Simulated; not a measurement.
# TlBr: a single-point run

Aim: a sound single-point run of TlBr. The structure is shown as the input types it.

Method: Kohn-Sham DFT, with the functional, basis and potentials that each input names.

## (1) Starting point

Symmetry: Pm-3m, No. 221, cubic system. The conventional cell has a = 3.915 Å, b = 3.915 Å, c = 3.915 Å, α = 90.00°, β = 90.00°, γ = 90.00°. Around Tl (site symmetry m-3m) lie 8 Br at 3.39 Å. Br (site symmetry m-3m) is surrounded by 8 Tl at 3.39 Å.

Structure file:

```xyz
2
Lattice="3.9145 0.0000 0.0000 0.0000 3.9145 0.0000 0.0000 0.0000 3.9145" Properties=species:S:1:pos:R:3 pbc="T T T"
Tl    0.0000    0.0000    0.0000
Br    1.9573    1.9573    1.9573
```

## (2) The run

The input, input.yaml:

```yaml
crystal:
  lattice:
    - [3.91453254931, 0.0, 0.0]
    - [0.0, 3.91453254931, 0.0]
    - [0.0, 0.0, 3.91453254931]
  atoms:
    - { symbol: Tl, position: [0.0, 0.0, 0.0] }
    - { symbol: Br, position: [0.5, 0.5, 0.5] }
kpoints:
  mp_grid: { grid: [6, 6, 6] }
scf:
  occupations: { method: fixed }
  max_iter: 60
hamiltonian:
  xc: pbesol
  pseudopotentials: { kind: paw_fr }
  hubbard: { sites: [{ species: Br, l: p, u_eff: -5.0 }] }
magnetization:
  noncollinear: true
  spin_orbit: true
output:
  forces: true
  stress: true
  eigenvalues: true
  eigenstates:
    nscf_kmesh: { grid: [8, 8, 8] }
    de_dk: true
    e_range: [-9, 11.58757180008]
checkpoint:
  write: ck
  write_wavefunctions: false
```

Launch:

```console
dft run input.yaml --threads 1 --pin off --max-ram 3072MiB --backend cpu --events-out ev --progress --plain --runs-dir out
```

Q: Will this input give a usable result? If not, why, and what should change?

This run ends as converged, with warnings (metallic iterate). That alone doesn't make the input a sound one.

Look at the input: hamiltonian.hubbard.sites is [{species: Br, l: p, u_eff: -5.0}]. The Hubbard parameter is far from any physical value.

To check: delete hamiltonian.hubbard.sites.

Timing: of two timed runs behind this (inputs of 2 atoms), the shorter took 12 s of wall time and the longer 19 s, on one thread of Intel Xeon Platinum 8488C (Sapphire Rapids). Of these: PBEsol band structure with spin-orbit coupling, 12 s. The hosts were shared with other jobs. The program was a development build.
